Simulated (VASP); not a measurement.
Crystal: In2Ni3S2.

```
CELL_PARAMETERS angstrom
2.68884 1.55240 4.49403
-2.68884 1.55240 4.49403
0.00000 -3.10481 4.49403
ATOMIC_POSITIONS crystal
In 0.50000 0.50000 0.50000
In 0.00000 0.00000 0.00000
Ni 0.50000 0.00000 0.00000
Ni 0.00000 0.50000 0.00000
Ni 0.00000 0.00000 0.50000
S 0.72308 0.72308 0.72308
S 0.27692 0.27692 0.27692
```

The cell is a database's computed one.

- Program: VASP 6.6.1
- Task: relaxation of cell and atoms
- Functional: PBEsol
- Potentials or basis: VASP PAW PBE potentials, release 64 (In_d, Ni, S)
- Cutoff: 600 eV
- k mesh: 9 × 9 × 8
- Occupations: methfessel-paxton, width 0.1 eV
- Spin: no spin polarisation

At the start: pressure -2.5 GPa; volume 16.08 Å³/atom.

Task: How do energy, volume and symmetry change on relaxing?

Result: Over 10 steps the energy falls by 3.4 meV/atom and the volume is 15.63 Å³/atom (-2.8 %); space group R-3m (No. 166, to 0.05 Å).

The path:
| step | energy change (eV) | largest force (eV/Å) | pressure (GPa) | volume (Å³) |
| --- | --- | --- | --- | --- |
| 1 | 0.0000 | 0.0111 | -2.49 | 112.55 |
| 2 | -0.0071 | 0.5110 | 1.91 | 108.53 |
| 3 | -0.0172 | 0.2825 | -0.04 | 110.30 |
| 4 | -0.0172 | 0.2905 | -0.02 | 110.23 |
| 5 | -0.0228 | 0.1060 | 0.03 | 109.78 |
| 6 | -0.0236 | 0.0083 | -0.10 | 109.53 |
| 7 | -0.0236 | 0.0056 | -0.04 | 109.49 |
| 8 | -0.0236 | 0.0004 | -0.04 | 109.51 |
| 9 | -0.0236 | 0.0061 | 0.09 | 109.42 |
| 10 | -0.0236 | 0.0043 | 0.04 | 109.44 |

Final structure:
```cif
data_structure
_symmetry_space_group_name_H-M 'P 1'
_symmetry_Int_Tables_number 1
_cell_length_a 5.4213
_cell_length_b 5.4213
_cell_length_c 5.4213
_cell_angle_alpha 58.748
_cell_angle_beta 58.748
_cell_angle_gamma 58.748
_cell_volume 109.44
loop_
_atom_site_label
_atom_site_type_symbol
_atom_site_fract_x
_atom_site_fract_y
_atom_site_fract_z
_atom_site_occupancy
In1 In 0.50000 0.50000 0.50000 1
In2 In 0.00000 0.00000 0.00000 1
Ni1 Ni 0.50000 0.00000 0.00000 1
Ni2 Ni 0.00000 0.50000 0.00000 1
Ni3 Ni 0.00000 0.00000 0.50000 1
S1 S 0.72151 0.72151 0.72151 1
S2 S 0.27849 0.27849 0.27849 1
```

Caveat: the PAW data sets were made with another functional, which shifts forces and pressure a little; the run has no spin polarisation.

The PBEsol cell relaxation behind this (7 atoms in its input) needed 42 min of wall time on 2 MPI ranks of Intel Xeon 6975P-C (Granite Rapids). Command: `mpirun -np 2 vasp_std > vasp.out`. The host was shared with other jobs.
